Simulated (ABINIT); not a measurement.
Write the native input for ABINIT 10.8.3 (patched build) that does the following.

```yaml
Task: single point
Functional: PBE
Potentials_or_basis: JTH PAW PBE v2.0
Cutoff: 490 eV
k_mesh: 9 × 9 × 9
Occupations: fermi-dirac, width 0.05 eV
Spin: no spin polarisation
Fine-grid_cutoff: 979.61 eV
```

The system is SiRu.

```xyz
2
Lattice="2.9161 0.0000 0.0000 0.0000 2.9161 0.0000 0.0000 0.0000 2.9161" Properties=species:S:1:pos:R:3 pbc="T T T"
Ru    0.0000    0.0000    0.0000
Si    1.4581    1.4581    1.4581
```

The cell comes from a database or a generator and needn't be the stable form of this composition.

The input as run:

run.abi

```
# Pseudopotentials
pp_dirpath "./"
pseudos "Ru.GGA_PBE-JTH.xml, Si.GGA_PBE-JTH.xml"

# Structure
acell 3*1.0 Angstrom
rprim
     2.9161240700     0.0000000000     0.0000000000
     0.0000000000     2.9161240700     0.0000000000
     0.0000000000     0.0000000000     2.9161240700
ntypat 2
znucl 44 14
natom 2
typat 1 2
xred
     0.0000000000     0.0000000000     0.0000000000
     0.5000000000     0.5000000000     0.5000000000

# Plane-wave basis
ecut 18.0
pawecutdg 36.0
pawxcdev 0

# k points
kptopt 1
ngkpt 9 9 9
nshiftk 1
shiftk 0.0 0.0 0.0

# Exchange and correlation
ixc 11

# Bands and occupations
nband 14
occopt 3
tsmear 0.05 eV

# SCF cycle
nstep 100
tolvrs 1.0e-9

# Output
iomode 3
prtwf 0
prtden 0
prteig 0
prtebands 0
enunit 1
```

Potentials or basis: JTH PAW PBE v2.0.

Command:

```sh
$ abinit run.abi > log 2>&1
```

It gave:

```yaml
Pressure: 5.8 GPa
Band_gap_on_the_k_mesh: none (metal or under the smearing width)
Valence_electrons_inside_the_program's_atomic_spheres: Ru 13.82; Si 1.55
```

It took 27 s on 1 thread of Arm Neoverse V1, with other jobs on the host, peak memory 0.09 GiB.
